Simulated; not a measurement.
The system is LiHg.

```
Hg Li
1.0
     3.28700    0.00000    0.00000
     0.00000    3.28700    0.00000
     0.00000    0.00000    3.28700
Hg Li
1 1
Direct
  0.50000 0.50000 0.50000
  0.00000 0.00000 0.00000
```

| Item | Value |
| --- | --- |
| Program | unnamed code |
| Task | relaxation of cell and atoms |
| Functional | revPBE |
| Potentials or basis | all-electron LAPW, scalar-relativistic |
| Basis error allowed | 0.001 eV/atom |
| k mesh | 8 × 8 × 8 |
| Occupations | fermi-dirac, width 0.05 eV |
| Spin | no spin polarisation |

At the start: volume 17.76 Å³/atom.

Q: How do energy, volume and symmetry change on relaxing?

A: Over 5 steps the energy falls by 21.5 meV/atom and the volume is 19.79 Å³/atom (+11.4 %); space group Pm-3m (No. 221, to 0.05 Å).

The path:
```tsv
step	energy change (eV)	largest force (eV/Å)	volume (Å³)
1	0.0000	0.0000	35.51
2	-0.0415	0.0000	40.45
3	-0.0430	0.0000	39.73
4	-0.0430	0.0000	39.57
5	-0.0430	0.0000	39.57
```

Final structure:
```
Hg Li
1.0
     3.40777    0.00000    0.00000
     0.00000    3.40777    0.00000
     0.00000    0.00000    3.40777
Hg Li
1 1
Cartesian
  1.7039 1.7039 1.7039
  0.0000 0.0000 0.0000
```

Run time: the revPBE cell relaxation behind this (2 atoms in its input) took 16 s (wall time) on one thread of Arm Neoverse V2, with a peak memory of 0.28 GiB. Launch command: `dft run input.yaml --threads 1 --pin off --max-ram 3072MiB --backend cpu --events-out ev --progress --plain --runs-dir out`. The host was shared, and the program was a development build.
